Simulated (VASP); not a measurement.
# WS2 in VASP: a series of runs

Aim: see how the results for WS2 move with the level of theory and the settings. Levels: PBE+D3(BJ), r2SCAN+rVV10. Tasks: relaxation of cell and atoms.

Everything below comes from runs of VASP 6.6.1. Logs are shortened: lines on timing, memory, paths and dates and some standing lists are left out, and cuts for length are marked.

**1. Starting point**

The cell holds a slab with vacuum, 3 atoms: a = 3.160 Å, b = 3.160 Å, c = 21.125 Å, α = 90.00°, β = 90.00°, γ = 120.00°.

**2. Relaxation of cell and atoms, PBE+D3(BJ)**

Input file INCAR:

```
PREC = Accurate
ENCUT = 600
EDIFF = 1E-7
ISMEAR = 0
SIGMA = 0.03
LREAL = F
LASPH = T
NELM = 80
ALGO = Normal
ISIF = 3
LWAVE = F
LCHARG = F
GGA = PE
IVDW = 12
IBRION = 2
NSW = 90
EDIFFG = -0.005
LATTICE_CONSTRAINTS = .TRUE. .TRUE. .FALSE.
```

Input file KPOINTS:

```
Automatic mesh
0
Gamma
  12 12 1
```

Input file POSCAR:

```
WS2                                     
1.0
    3.1595117180      0.0000000000      0.0000000000
   -1.5797558590      2.7362174074      0.0000000000
    0.0000000000      0.0000000000     21.1250000000
  S               W             
     2     1
Direct
     0.3333333300000021    0.6666666699999979    0.4253894794091663
     0.3333333300000021    0.6666666699999979    0.5746105205908337
     0.6666666699999979    0.3333333300000021    0.5000000000000000
```

Potentials or basis: VASP PAW PBE potentials, release 64 (S, W_sv).

On the command line:

```
$ cat potpaw_PBE.64/S/POTCAR potpaw_PBE.64/W_sv/POTCAR > POTCAR
$ mpirun -np 1 vasp_std > vasp.out
```

OUTCAR:

```text
PREC = Accurate
   ENCUT = 600
   EDIFF = 1E-7
   ISMEAR = 0
   LREAL = F
   LASPH = T
   NELM = 80
   ISIF = 3
   GGA = PE
   IVDW = 12
   IBRION = 2
   NSW = 90
   EDIFFG = -0.005
 IVDW          = 12

 ion  position               nearest neighbor table
   1  0.333  0.667  0.425-   3 2.41   3 2.41   3 2.41
   2  0.333  0.667  0.575-   3 2.41   3 2.41   3 2.41
   3  0.667  0.333  0.500-   1 2.41   2 2.41   1 2.41   2 2.41   1 2.41   2 2.41

  LATTYP: Found a hexagonal cell.
 ALAT       =     3.1595117180
 C/A-ratio  =     6.6861597251

  Lattice vectors:

 A1 = (   3.1595117180,   0.0000000000,   0.0000000000)
 A2 = (  -1.5797558590,   2.7362174074,   0.0000000000)
 A3 = (   0.0000000000,   0.0000000000,  21.1250000000)

Analysis of symmetry for initial positions (statically):
=====================================================================
 Subroutine PRICEL returns:
 Original cell was already a primitive cell.

 Routine SETGRP: Setting up the symmetry group for a
 hexagonal supercell.

 Subroutine GETGRP returns: Found 12 space group operations
 (whereof 12 operations were pure point group operations)
 out of a pool of 24 trial point group operations.

The static configuration has the point symmetry D_3h.

Analysis of symmetry for dynamics (positions and initial velocities):
=====================================================================
 Subroutine PRICEL returns:
 Original cell was already a primitive cell.

 Routine SETGRP: Setting up the symmetry group for a
 hexagonal supercell.

 Subroutine GETGRP returns: Found 12 space group operations
 (whereof 12 operations were pure point group operations)
 out of a pool of 24 trial point group operations.

The dynamic configuration has the point symmetry D_3h.

 Subroutine INISYM returns: Found 12 space group operations
 (whereof 12 operations are pure point group operations),
 and found     1 'primitive' translations

----------------------------------------------------------------------------------------

                                     Primitive cell

  volume of cell :     182.6280

  direct lattice vectors                    reciprocal lattice vectors
     3.159511718  0.000000000  0.000000000     0.316504602  0.182734018  0.000000000
    -1.579755859  2.736217407  0.000000000     0.000000000  0.365468035  0.000000000
[... 81 lines left out ...]
   EDIFF  = 0.1E-06   stopping-criterion for ELM
   LREAL  =      F    real-space projection
   EDIFFG = -.5E-02   stopping-criterion for IOM
   NSW    =     90    number of steps for IOM
   IBRION =      2    ionic relax: 0-MD 1-quasi-New 2-CG
   NFREE  =      1    steps in history (QN), initial steepest desc. (CG)
   ISIF   =      3    stress and relaxation
   ISYM   =      2    0-nonsym 1-usesym 2-fastsym
   POTIM  = 0.5000    time-step for ionic-motion
   TEBEG  =    0.0;   TEEND  =   0.0 temperature during run
   PSTRESS=    0.0 pullay stress
   NELECT =      26.0000    total number of electrons
   NUPDOWN=      -1.0000    fix difference up-down
   EMIN   =  10.00;   EMAX   =-10.00  energy-range for DOS
   EFERMI =   0.00;   METHOD = LEGACY
   ISMEAR =     0;   SIGMA  =   0.03  broadening in eV -4-tet -1-fermi 0-gaus
   EFERMI_NEDOS =   21; number of points for ismear=-14 and -15
   IALGO  =     38    algorithm
   IMIX   =      4    mixing-type and parameters
     AMIX     =   0.40;   BMIX     =  1.00
     AMIX_MAG =   1.60;   BMIX_MAG =  1.00
  volume/ion in A,a.u.               =      60.88       410.81
  Fermi-wavevector in a.u.,A,eV,Ry     =   0.854824  1.615384  9.942111  0.730725
  Thomas-Fermi vector in A             =   1.971480
   LORBIT       =      0    0 simple, 1 ext, 2 COOP (PROOUT), +10 PAW based schemes
   GGA     = PE    functional components
   LHFCALC =     F    Hartree Fock is set to
   AEXX    =    0.0000 exact exchange contribution
   IVDW    =    12    specifies the selected vdW correction
   LEPSILON=     F    determine dielectric tensor
   LRPA    =     F    only Hartree local field effects (RPA)
 conjugate gradient relaxation of ions
 non-spin polarized calculation
 Gauss-broadening in eV      SIGMA  =   0.03
  energy-cutoff  :      600.00
  volume of cell :      182.63
 maximum number of plane-waves:      6123
 NGX is ok and might be reduce to    28
   NGX = 13   NGY = 13   NGZ = 85

 number of electron      25.9999999 magnetization

 Free energy of the ion-electron system (eV)
  ---------------------------------------------------
  ext. energy  EPLUGINS =         0.00000000
  ---------------------------------------------------
  free energy    TOTEN  =       -23.66693751 eV

  energy without entropy =      -23.66693751  energy(sigma->0) =      -23.66693751

 E-fermi :  -1.8692     XC(G=0):  -3.6811

 val. band max:       -2.0103921165   @ k =   0.3333   0.3333   0.0000
 cond. band min:      -0.0869072035   @ k =   0.3333   0.3333   0.0000
 fundamental gap:      1.9234849131
 Fermi energy:        -1.8692206995

 k-point     1 :       0.0000    0.0000    0.0000
  band No.  band energies     occupation
      1     -76.0184      2.00000
      2     -40.2695      2.00000
      3     -40.0958      2.00000
      4     -40.0958      2.00000
      5     -16.8325      2.00000
      6     -15.2089      2.00000
[... 357 lines left out ...]
      4     -40.1951      2.00000
      5     -14.3116      2.00000
      6     -14.2461      2.00000
[... 9 lines left out ...]
     16       2.0639      0.00000
     17       3.6405      0.00000

------------------------ aborting loop because EDIFF is reached ----------------------------------------

 Edisp (eV)   -0.93060

 E8    (eV) :    -0.4184

  FORCE on cell =-STRESS in cart. coord.  units (eV):
  Direction    XX          YY          ZZ          XY          YZ          ZX
  --------------------------------------------------------------------------------------
  -------------------------------------------------------------------------------------
  Total      -0.00017    -0.00017    -0.01358     0.00000     0.00000     0.00000
  in kB      -0.00147    -0.00147    -0.11911     0.00000     0.00000     0.00000
  external pressure =       -0.04 kB  Pullay stress =        0.00 kB

 VOLUME and BASIS-vectors are now :
 -----------------------------------------------------------------------------
  energy-cutoff  :      600.00
  volume of cell :      182.63
      direct lattice vectors                 reciprocal lattice vectors
     3.159511718  0.000000000  0.000000000     0.316504602  0.182734018  0.000000000
    -1.579755859  2.736217407  0.000000000     0.000000000  0.365468035  0.000000000
     0.000000000  0.000000000 21.125000000     0.000000000  0.000000000  0.047337278

 POSITION                                       TOTAL-FORCE (eV/Angst)
 -----------------------------------------------------------------------------------
     -0.00000      1.82414      8.98635        -0.000000     -0.000000     -0.000114
     -0.00000      1.82414     12.13865        -0.000000      0.000000      0.000114
      1.57976      0.91207     10.56250         0.000000     -0.000000      0.000000
 -----------------------------------------------------------------------------------
    total drift:                               -0.000001      0.000001      0.000000

  FREE ENERGIE OF THE ION-ELECTRON SYSTEM (eV)
  ---------------------------------------------------
  free  energy   TOTEN  =       -24.5975409227 eV

  energy  without entropy=      -24.5975409227  energy(sigma->0) =      -24.59754092

 reached required accuracy - stopping structural energy minimisation
```

OSZICAR:

```text
N       E                     dE             d eps       ncg     rms          rms(c)
DAV:   1     0.203571209397E+03    0.20357E+03   -0.14436E+04   798   0.137E+03
DAV:   2    -0.868257953562E+01   -0.21225E+03   -0.20919E+03   868   0.283E+02
DAV:   3    -0.247651588994E+02   -0.16083E+02   -0.16043E+02   901   0.800E+01
[... 16 lines left out ...]
DAV:  20    -0.236669349642E+02   -0.15182E-05   -0.83858E-08   582   0.953E-04    0.118E-03
DAV:  21    -0.236669360275E+02   -0.10633E-05   -0.37188E-08   507   0.734E-04    0.107E-03
DAV:  22    -0.236669367817E+02   -0.75423E-06   -0.14645E-08   537   0.468E-04    0.420E-04
DAV:  23    -0.236669374198E+02   -0.63812E-06   -0.16266E-08   575   0.380E-04    0.819E-04
DAV:  24    -0.236669375056E+02   -0.85778E-07   -0.17167E-09   346   0.240E-04
   1 F= -.24597541E+02 E0= -.24597541E+02  d E =-.245975E+02
```

CONTCAR:

```text
WS2
   1.00000000000000
     3.1595117180000001    0.0000000000000000    0.0000000000000000
    -1.5797558590000000    2.7362174073999999    0.0000000000000000
     0.0000000000000000    0.0000000000000000   21.1250000000000000
  S               W
     2     1
Direct
     0.3333333300000021    0.6666666699999979    0.4253894794091693
     0.3333333300000021    0.6666666699999979    0.5746105205908307
     0.6666666699999979    0.3333333300000021    0.5000000000000000

  0.00000000E+00  0.00000000E+00  0.00000000E+00
  0.00000000E+00  0.00000000E+00  0.00000000E+00
  0.00000000E+00  0.00000000E+00  0.00000000E+00
```

Wall time 59 s (1 thread of Intel Xeon 6975P-C (Granite Rapids), shared host); peak memory 0.4 GiB.

What came out:

| Property | Result |
| --- | --- |
| Free energy | -24.5975 eV |
| Band gap on the k mesh | 1.92 eV, direct |
| Dispersion energy per atom | -0.310 eV |

Final structure:
```
S W
1.0
     3.15951    0.00000    0.00000
    -1.57976    2.73622    0.00000
     0.00000    0.00000   21.12500
S W
2 1
Direct
  0.33333 0.66667 0.42539
  0.33333 0.66667 0.57461
  0.66667 0.33333 0.50000
```

Caveat: the relaxation stopped at its first step, so nothing moved; spin-orbit coupling is left out, which moves the levels of the heavy elements.

**3. Relaxation of cell and atoms, PBE+D3(BJ)**

This run uses another cell than the first one, of 61.67 Å³/atom, 1.013 times its volume.

Input file INCAR:

```
SYSTEM = WS2
PREC     = Accurate       ! precision mode
ENCUT    = 600            ! plane-wave cutoff, eV
EDIFF    = 1E-6           ! SCF threshold, eV
ISMEAR   = 0              ! smearing method
SIGMA    = 0.03           ! smearing width, eV
LREAL    = .FALSE.        ! projectors in reciprocal space
LASPH    = .TRUE.         ! aspherical terms in the spheres
NELM     = 80             ! most SCF steps
ALGO     = Normal         ! electronic algorithm
ISIF     = 3              ! what is computed and relaxed
LWAVE    = .FALSE.        ! write WAVECAR
LCHARG   = .FALSE.        ! write CHGCAR
GGA      = PE             ! functional
IVDW     = 12             ! dispersion correction
IBRION   = 2              ! ionic algorithm
NSW      = 90             ! ionic steps
EDIFFG   = -0.01          ! ionic threshold
LATTICE_CONSTRAINTS= .TRUE. .TRUE. .FALSE.
KPAR     = 4
```

Input file KPOINTS:

```
regular mesh
0
G
  12 12 1
  0 0 0
```

Input file POSCAR:

```
WS2
1.0
    3.1800000000      0.0000000000      0.0000000000
   -1.5900000000      2.7539607800      0.0000000000
    0.0000000000      0.0000000000     21.1250000000
S W
2 1
Direct
    0.3333333300      0.6666666700      0.4260355000
    0.3333333300      0.6666666700      0.5739645000
    0.6666666700      0.3333333300      0.5000000000
```

Potentials or basis: VASP PAW PBE potentials, release 64 (S, W_sv).

On the command line:

```
$ cat potpaw_PBE.64/S/POTCAR potpaw_PBE.64/W_sv/POTCAR > POTCAR
$ mpirun -np 4 vasp_std > vasp.out
```

It took 92 s on 4 MPI ranks of Intel Xeon Platinum 8488C (Sapphire Rapids), shared host; peak memory 0.44 GiB.

It converged, with:

- Free energy: -24.5976 eV
- Relaxed volume: 60.88 Å³/atom
- Relaxed cell: a = 3.160 Å, b = 3.160 Å, c = 21.125 Å, α = 90.00°, β = 90.00°, γ = 120.00°
- Space group after relaxing (to 0.05 Å): P-6m2 (No. 187)
- Energy gained by relaxing: 1.6 meV/atom
- Ionic steps: 5
- Band gap on the k mesh: 1.92 eV, direct
- Dispersion energy per atom: -0.310 eV

The path:
```
step  energy change (eV)  largest force (eV/Å)  pressure (GPa)  volume (Å³)
   1              0.0000                0.1271           -0.17       185.00
   2             -0.0030                0.1841            0.38       182.11
   3             -0.0035                0.1691            0.23       182.85
   4             -0.0049                0.0129           -0.02       182.61
   5             -0.0049                0.0003            0.01       182.63
```

Final structure:
```cif
data_structure
_symmetry_space_group_name_H-M 'P 1'
_symmetry_Int_Tables_number 1
_cell_length_a 3.1595
_cell_length_b 3.1595
_cell_length_c 21.1250
_cell_angle_alpha 90.000
_cell_angle_beta 90.000
_cell_angle_gamma 120.000
_cell_volume 182.63
loop_
_atom_site_label
_atom_site_type_symbol
_atom_site_fract_x
_atom_site_fract_y
_atom_site_fract_z
_atom_site_occupancy
S1 S 0.33333 0.66667 0.42539 1
S2 S 0.33333 0.66667 0.57461 1
W1 W 0.66667 0.33333 0.50000 1
```

Levels at points of the mesh, in eV from the valence-band top:
| k point | band 9 | band 10 | band 11 | band 12 | band 13 | band 14 | band 15 | band 16 | band 17 |
| --- | --- | --- | --- | --- | --- | --- | --- | --- | --- |
| (0.00, 0.00, 0.00) | -2.81 | -2.21 | -1.57 | -1.57 | -0.14 | 2.93 | 2.94 | 3.07 | 3.07 |
| (0.50, 0.00, 0.00) | -4.47 | -3.40 | -2.22 | -1.22 | -0.96 | 2.95 | 3.37 | 4.06 | 4.75 |

Caveat: spin-orbit coupling is left out, which moves the levels of the heavy elements.

(Part 1 of 2 ends here.)
